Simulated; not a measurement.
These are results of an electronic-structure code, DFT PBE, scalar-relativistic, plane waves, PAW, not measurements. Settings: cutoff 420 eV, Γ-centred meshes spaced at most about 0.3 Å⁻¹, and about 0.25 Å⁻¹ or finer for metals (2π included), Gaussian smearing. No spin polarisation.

All energies are static (0 K, no zero-point motion).

Two forms of Zr3Ge were relaxed alike.

A.

Space group P4_2/n:1 (No. 86). a = 11.116 Å, b = 11.116 Å, c = 5.475 Å, α = 90.00°, β = 90.00°, γ = 90.00°
```
atom  site  symmetry       x       y       z
  Zr    8g         1  0.0819  0.3939  0.9674
  Zr    8g         1  0.1398  0.0263  0.7787
  Zr    8g         1  0.1802  0.2842  0.4934
  Ge    8g         1  0.2048  0.0412  0.2864
```

B.

Space group P6_3/mmc (No. 194). a = 6.127 Å, b = 6.127 Å, c = 5.040 Å, α = 90.00°, β = 90.00°, γ = 120.00°
```
atom  site  symmetry       x       y       z
  Zr    6h       mm2  0.3411  0.1705  0.7500
  Ge    2d      -6m2  0.6667  0.3333  0.2500
```

Problem. Which would you expect to be lower, and how large is the difference?

Solution. A is lower, by 191 meV/atom. A has space group P4_2/n (No. 86), 21.1 Å³/atom and no gap on its mesh; B has the Ni3Sn (D0_19) type, space group P6_3/mmc (No. 194), 20.5 Å³/atom and no gap. Counting Zr atoms around Ge (those within 1.25 times the shortest such distance or 1.15 times the sum of covalent radii), A has Ge 9 and B has Ge 12. The lower one is the more open, so pressure narrows the difference. Origin: A and B, each reached from a Materials Project cell.
